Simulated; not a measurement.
# InP: a single-point run

Aim: the field gradients at the nuclei of InP, from a sound single-point run.

Program: an electronic-structure code. Level of theory: DFT, PBE, plane-wave PAW, default files, scalar-relativistic. These are calculated values, not measurements.

### Step 1. The starting structure

The structure is cubic, space group F-43m (No. 216). The conventional cell has a = 3.106 Å, b = 3.106 Å, c = 3.106 Å, α = 90.00°, β = 90.00°, γ = 90.00°. Around In (site symmetry -43m) lie 4 P at 1.34 Å. P (site symmetry -43m) has 4 In at 1.34 Å as nearest neighbours.

Coordinates:

```cif
data_structure
_symmetry_space_group_name_H-M 'P 1'
_symmetry_Int_Tables_number 1
_cell_length_a 2.1960
_cell_length_b 2.1960
_cell_length_c 2.1960
_cell_angle_alpha 60.000
_cell_angle_beta 60.000
_cell_angle_gamma 60.000
_cell_volume 7.49
loop_
_atom_site_label
_atom_site_type_symbol
_atom_site_fract_x
_atom_site_fract_y
_atom_site_fract_z
_atom_site_occupancy
In1 In 0.00000 0.00000 0.00000 1
P1 P 0.25000 0.25000 0.25000 1
```

### Step 2. Running it

input.yaml

```yaml
crystal:
  lattice:
    - [0.0, 1.55279053, 1.55279053]
    - [1.55279053, 0.0, 1.55279053]
    - [1.55279053, 1.55279053, 0.0]
  atoms:
    - { symbol: In, position: [0.0, 0.0, 0.0] }
    - { symbol: P, position: [0.25, 0.25, 0.25] }
kpoints:
  mp_grid: { grid: [13, 13, 13] }
scf:
  occupations: { method: fermi_dirac, width: 0.02 }
  max_iter: 100
hamiltonian:
  xc: pbe
  pseudopotentials: { kind: paw }
output:
  forces: true
  stress: true
  populations: true
  efg: { quadrupole_moments_barn: { In: 0.772 }, contact_densities: true }
```

Command:

```console
> dft run input.yaml --threads 1 --pin off --max-ram 3072MiB --backend cpu --events-out ev --progress --plain --runs-dir out
```

Standard output:

```text
Warning: RAYON_NUM_THREADS=1 ignored (pool sized by the plan → 1); use --threads N
In: output.efg is read without spin–orbit coupling, which moves field gradients at and beside such atoms by some per cent and up to a factor of two; PAW files take it under magnetization.noncollinear and magnetization.spin_orbit
Engine: dft, x86_64-unknown-linux-gnu
Pseudopotentials: kind: paw
Pseudopotential: In, paw, valence charge 13, recommended cutoff 420 eV (normal), In.paw
Pseudopotential: P, paw, valence charge 5, recommended cutoff 420 eV (normal), P.paw
Functional definition: PBE
  parameter kappa = 0.804
  parameter beta = 0.06672455060314922
  exchange = pbe_x(kappa = kappa, mu = beta*pi^2/3)
  correlation = pbe_c(beta = beta)
Crystal: 2 atoms, lattice volume = 7.488 Å³
Basis set: ecut = 420 eV, 137 PW (Γ), exchange–correlation on 30×30×30 points (8 copies of the dense FFT grid, shifted against one another)
Bands: 13, of which v1, the nominal top of the filled ones, is band 9 counted from 1 (8 counted from 0)
Symmetry: 24 space group operations
Space group: F-43m (ITA 216), of the structure as read, at distance tolerance 2.0e-5 Å
k-points: 84 of 2197 (time reversal used)
Non-local potential: In, projectors of the file, l = 0: 2, l = 1: 2, l = 2: 2, l = 3: 2
Non-local potential: P, projectors of the file, l = 0: 2, l = 1: 2, l = 2: 2
PAW form: soft (Blöchl's): semilocal exchange-correlation on the pseudo side does not see the compensation charge
PAW one-centre angular grid: In, 590 points (default); XC on 64 Gauss nodes
PAW one-centre angular grid: P, 110 points (default); XC on 64 Gauss nodes
Initial density: superposition of atomic densities (neutral atoms: chi_scale 0, normalization atom), corrected by the library's trained network
Initial wavefunctions: pseudopotential atomic-orbital guess
Functional: x = pbe(κ = 0.804, μ = 0.2195149727645171), c = pbe(β = 0.06672455060314922)
SCF iter   1: F=—  HF=-6197.977764 eV  |F-HF|=—  |Δ(HF+E_count)|=         —  Δρ=6.83e-1  dr2=1.78e1  ethr=1.77e-3  ⟨swp⟩=28.2  Hψ=22704  notcnv=0
preconditioner: auto → none  [insulator: Δε(μ)=0.066 eV  Ē_g=30.744 eV  σ=0.020 eV  W_gap=0.52  n_scr=0 (ndim 8)  ℏωp=57.6 eV  f_vac=0.000  D(μ)=1.26/eV (n_scr^D=14)  ε∞_Penn≈4.5]
SCF iter   2: F=—  HF=-6189.087449 eV  |F-HF|=—  |Δ(HF+E_count)|=    8.89e0  Δρ=2.23e-1  dr2=1.51e0  ethr=1.77e-3  ⟨swp⟩=12.2  Hψ=7991  notcnv=0  defer=31
SCF iter   3: F=—  HF=-6188.321839 eV  |F-HF|=—  |Δ(HF+E_count)|=   7.66e-1  Δρ=3.23e-2  dr2=1.84e-2  ethr=1.77e-3  ⟨swp⟩=10.0  Hψ=5702  notcnv=0  defer=30
SCF iter   4: F=—  HF=-6188.329110 eV  |F-HF|=—  |Δ(HF+E_count)|=   7.27e-3  Δρ=4.52e-3  dr2=6.35e-4  ethr=1.02e-4  ⟨swp⟩=10.0  Hψ=5472  notcnv=0  defer=30
SCF iter   5: F=—  HF=-6188.329572 eV  |F-HF|=—  |Δ(HF+E_count)|=   4.62e-4  Δρ=5.40e-4  dr2=1.40e-5  ethr=3.53e-6  ⟨swp⟩=7.1  Hψ=5061  notcnv=0  defer=8
SCF iter   6: F=—  HF=-6188.329571 eV  |F-HF|=—  |Δ(HF+E_count)|=   3.78e-7  Δρ=2.44e-4  dr2=2.63e-6  ethr=7.76e-8  ⟨swp⟩=6.7  Hψ=4174  notcnv=0  defer=7
SCF iter   7: F=-6188.329570 eV  HF=-6188.329570 eV  |F-HF|=9.49e-9  |Δ(HF+E_count)|=   7.26e-7  Δρ=3.78e-5  dr2=3.38e-8  ethr=5.56e-10  ⟨swp⟩=47.7  Hψ=27671  notcnv=0
WARN: output.efg: the gradients lack the answer of the cores, whose response has no value at site 1 (In): the response of its frozen core to the field outside its sphere is undefined for the electron filling at this atom
SCF 1 converged in 7 iterations: F = -6188.329570 eV  dr2 = 3.38e-8
  Residual-converged pass: ⟨swp⟩=1.1  Hψ=1437  notcnv=0  max |occ|·‖R‖ = 4.7e-6 eV (tolerance 6.7e-6 eV)  dr2=3.38e-8  dr2_onsite=1.32e-8  max |Δocc| = 2.1e-10
SCF converged after 7 iterations
Free energy (F): -6188.329570 eV
Harris-Foulkes:  -6188.329570 eV  (|F-HF|=9.49e-9)
Internal energy: -6188.329176 eV  (E = F + TS)
E sigma→0 (E₀):  -6188.329373 eV
Entropy (-TS):   -0.000394 eV (-0.197 meV/atom)
Fermi energy:    67.996292 eV
--- Per-component energies (eV) ---
  E_band       = 788.589001
  E_kinetic    = 521.744419
  E_local      = -4.407172  (includes V_loc(G=0)·N_el)
  E_nonlocal   = 533.561126
  E_hartree    = 161.903060
  E_xc         = -331.587361
  E_vxc        = -226.769424  (∫ρ·V_xc dr)
  E_paw        = -4765.764659  (= ΣΔE_a)
  E_vpaw       = -359.344303  (= ΣTr[D̂ρ^β])
  E_aug_tail   = 0.000036  (compensation charges beyond the density's cutoff)
  E_ewald      = -2303.778626
  E_smearing   = -0.000394  (= −TS)
  E_closure    = -0.000000  (closes the sum)
  Σ components = -6188.329570   (vs F -6188.329570, Δ=0.00e0)
--- Forces (eV/Å), atoms counted from 1 ---
  atom   1  In    -0.00000000     0.00000000    -0.00000000
  atom   2  P      0.00000000     0.00000000     0.00000000
  max |Σ_I F_I| component: 1.25e-15 eV/Å
--- Stress (GPa, compression-positive) ---
     5653.113550      -0.000000       0.000000
       -0.000000    5653.113550      -0.000000
        0.000000      -0.000000    5653.113550
  P = ⅓ Tr σ = 5653.1135 GPa (56531.135 kbar)
--- PAW observables at the nuclei: V_zz in 10²¹ V/m², potentials from the cell's mean, atoms counted from 1 ---
  atom   1  In V_zz =    -0.000000   η = 0.0000   by run symmetry: forbidden   C_q = -0.0000 MHz
            electrostatic potential = -8006.446939 V   contact ρ = 1133348.327148 e/Å³
  atom   2  P  V_zz =    -0.000000   η = 0.0000   by run symmetry: forbidden
            electrostatic potential = -1563.817095 V   contact ρ = 16034.146152 e/Å³
--- Band table (eV; the first three rows and the last of 84) ---
  k-point 0: bands = ["31.0699", "31.0699", "31.0699", "31.3342", "34.6493", "34.6493", "65.5454", "65.5454", "65.5454", "70.7728", "85.4525", "85.4525", "85.4525"]
  k-point 1: bands = ["30.8409", "31.1971", "31.1971", "31.9749", "34.5903", "34.5903", "64.6633", "66.0370", "66.0370", "71.1817", "82.9359", "82.9359", "83.7419"]
  k-point 2: bands = ["30.6564", "31.4981", "31.4981", "33.3816", "34.5380", "34.5380", "62.7329", "67.4946", "67.4946", "71.7222", "78.6390", "78.6390", "81.1929"]
  k-point 83: bands = ["29.5103", "30.9564", "32.8683", "35.4864", "37.1548", "53.3574", "56.4473", "57.5635", "59.7596", "69.6572", "72.9212", "78.4471", "80.1123"]
--- Löwdin populations: 2 sites ---
  site symbol       q [e]
     0     In     12.1734
     1      P      4.0689
  spilling = 0.097647 (of n_electrons = 18.000000)
```

It took 5 s on 1 thread of Intel Xeon Platinum 8488C (Sapphire Rapids), shared host; peak memory 0.4 GiB.

### Step 3. A second look at the input

The program finished normally, with warnings (efg cores unanswered, gradients without spin orbit). It gives a pressure of 5653 GPa, which is large; a structure far from rest gives such values too, whatever the setting.

The structure is shrunk by the factor 0.529 between bohr and ångström. The shortest distance in the input is 1.34 Å, between atoms 1 (In) and 2 (P).

Fix: give the lengths in the unit that the input reads.

### Step 4. A check with that setting changed

Other changes include scf.max_iter, output requests.

input.yaml

```yaml
crystal:
  lattice:
    - [0.0, 2.93435, 2.93435]
    - [2.93435, 0.0, 2.93435]
    - [2.93435, 2.93435, 0.0]
  atoms:
    - { symbol: In, position: [0.0, 0.0, 0.0] }
    - { symbol: P, position: [0.25, 0.25, 0.25] }
kpoints:
  mp_grid: { grid: [13, 13, 13] }
scf:
  occupations: { method: fermi_dirac, width: 0.02 }
hamiltonian:
  xc: pbe
  pseudopotentials: { kind: paw }
output:
  forces: true
  stress: true
  populations: true
  efg: { quadrupole_moments_barn: { In: 0.772 }, contact_densities: true }
  write_density: true
  write_potential: true
  elf: true
  volumetric_format: npy
```

Command:

```console
> dft run input.yaml --threads 1 --pin off --max-ram 3072MiB --backend cpu --events-out ev --progress --plain --runs-dir out
```

From the output:

```text
[...]
Basis set: ecut = 420 eV, 965 PW (Γ), exchange–correlation on 60×60×60 points (8 copies of the dense FFT grid, shifted against one another)
[...]
k-points: 84 of 2197 (time reversal used)
[...]
SCF iter   1: F=—  HF=-6353.989423 eV  |F-HF|=—  |Δ(HF+E_count)|=         —  Δρ=2.00e-3  dr2=4.35e-3  ethr=1.77e-3  ⟨swp⟩=6.7  Hψ=7565  notcnv=0
preconditioner: auto → none  [insulator: Δε(μ)=0.680 eV  Ē_g=14.730 eV  σ=0.020 eV  W_gap=1.00  n_scr=14 (ndim 8)  ℏωp=22.2 eV  f_vac=0.021  D(μ)=0.00/eV (n_scr^D=0)  ε∞_Penn≈3.3]
SCF iter   2: F=—  HF=-6353.987216 eV  |F-HF|=—  |Δ(HF+E_count)|=   2.21e-3  Δρ=1.21e-3  dr2=7.29e-4  ethr=2.41e-5  ⟨swp⟩=3.0  Hψ=3128  notcnv=0
[...]
SCF iter   5: F=—  HF=-6353.987065 eV  |F-HF|=—  |Δ(HF+E_count)|=   3.00e-6  Δρ=6.98e-5  dr2=2.21e-6  ethr=2.70e-8  ⟨swp⟩=2.0  Hψ=1848  notcnv=0
SCF iter   6: F=-6353.987064 eV  HF=-6353.987064 eV  |F-HF|=1.10e-8  |Δ(HF+E_count)|=   6.07e-7  Δρ=7.51e-6  dr2=2.38e-8  ethr=5.56e-10  ⟨swp⟩=11.4  Hψ=10688  notcnv=0
[...]
SCF converged after 6 iterations
Free energy (F): -6353.987064 eV
[...]
E sigma→0 (E₀):  -6353.987064 eV
Fermi energy:    7.304700 eV
[...]
  P = ⅓ Tr σ = 3.0544 GPa (30.544 kbar)
[...]
```

Wall time 6.6 s (1 thread of Intel Xeon Platinum 8488C (Sapphire Rapids), shared host); peak memory 0.47 GiB.

Like atoms gathered into sites:

```tsv
site	atoms	first shell	V_zz (10²¹ V/m²)	η	C_Q (MHz)
In	1	4 P at 2.54 Å	0.00	–	0 (¹¹⁵In)
P	2	4 In at 2.54 Å	0.00	–	–
```

Conventions: |V_zz| ≥ |V_yy| ≥ |V_xx|, η = (V_xx − V_yy)/V_zz, C_Q = eQV_zz/h. Nuclear quadrupole moments: year-2017 set (Pyykkö). A dash under C_Q marks elements without a common quadrupolar isotope.

| run | ending | energy change | pressure (GPa) | gap (eV) | force (eV/Å) | cycles | time |
| --- | --- | --- | --- | --- | --- | --- | --- |
| first try | converged | +82.83 eV/atom | 5653.1 | 0.00 | 0.00 | 7 | 5 s |
| second try | converged | 0 | 3.1 | 0.69 | 0.00 | 6 | 6.6 s |

### Step 5. Outcome

```
                           quantity                    value
                          first try  converged, 7 SCF cycles
                 fault in the input    ångström read as bohr
                         second try  converged, 6 SCF cycles
energy (zero set by the potentials)            -6353.9871 eV
                           pressure                 3.05 GPa
                    gap on the mesh                  0.69 eV
                      largest force               0.000 eV/Å
               largest V_zz in size   0.00 × 10²¹ V/m² at In
```

**Reading.** Both runs converge, but the first lies +82.83 eV/atom from the second; on mending, the pressure goes from 5653.1 to 3.1 GPa, a gap of 0.69 eV opens on the mesh. Only the second answers the question as it was meant.
